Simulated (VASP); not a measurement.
# AlNi3: single point with PBEsol

AlNi3:

```
Al Ni
1.0
     3.52305    0.00000    0.00000
     0.00000    3.52305    0.00000
     0.00000    0.00000    3.52305
Al Ni
1 3
Direct
  0.00000 0.00000 0.00000
  0.00000 0.50000 0.50000
  0.50000 0.00000 0.50000
  0.50000 0.50000 0.00000
```

The cell is a database's computed one.

| Item | Value |
| --- | --- |
| Program | VASP 6.6.1 |
| Task | single point |
| Functional | PBEsol |
| Potentials or basis | VASP PAW PBE potentials, release 64 (Al, Ni) |
| Cutoff | 520 eV |
| k mesh | 6 × 6 × 6 |
| Occupations | gaussian, width 0.1 eV |
| Spin | collinear spin, typed start |
| Starting moments | [0.0, 2.0, 2.0, 2.0] μB |
| Dipole correction | no |
| Further INCAR settings | ALGO = Normal; EDIFF = 1e-07; NBANDS = 28 |

- Pressure: -0.5 GPa
- Band gap on the k mesh: none (metal or under the smearing width)
- Net moment: 0.70 μB per cell
- Site moments: Al -0.01; Ni +0.24 μB
- Valence electrons inside the program's atomic spheres: Al 0.81; Ni 9.46

Levels at points of the mesh, in eV from the Fermi level:
Spin up:
```csv
k point,band 15,band 16,band 17,band 18,band 19,band 20
"(0.00, 0.00, 0.00)",-0.05,-0.05,0.88,0.88,0.88,6.73
"(0.50, 0.00, 0.00)",-1.06,-0.49,-0.05,5.67,5.67,5.68
"(0.50, 0.50, 0.00)",-1.00,-0.98,-0.58,0.90,0.90,8.31
"(0.50, 0.50, 0.50)",-1.08,-0.25,-0.23,-0.23,-0.23,3.62
```
Spin down:
| k point | band 13 | band 14 | band 15 | band 16 | band 17 | band 18 | band 19 | band 20 |
| --- | --- | --- | --- | --- | --- | --- | --- | --- |
| (0.00, 0.00, 0.00) | 0.02 | 0.34 | 0.34 | 0.34 | 0.86 | 0.86 | 0.86 | 6.83 |
| (0.50, 0.00, 0.00) | -0.96 | -0.96 | -0.83 | -0.30 | 0.35 | 5.72 | 5.72 | 5.74 |
| (0.50, 0.50, 0.00) | -1.15 | -1.09 | -0.78 | -0.62 | -0.44 | 1.17 | 1.17 | 8.36 |
| (0.50, 0.50, 0.50) | -1.16 | -0.89 | -0.89 | -0.25 | 0.11 | 0.11 | 0.11 | 3.72 |

Run time: 44 s on 1 thread of Intel(R) Xeon(R) 6975P-C (Granite Rapids), with other jobs on the host, peak memory 0.18 GiB.

Caveat: the PAW data sets were made with another functional, which shifts forces and pressure a little.
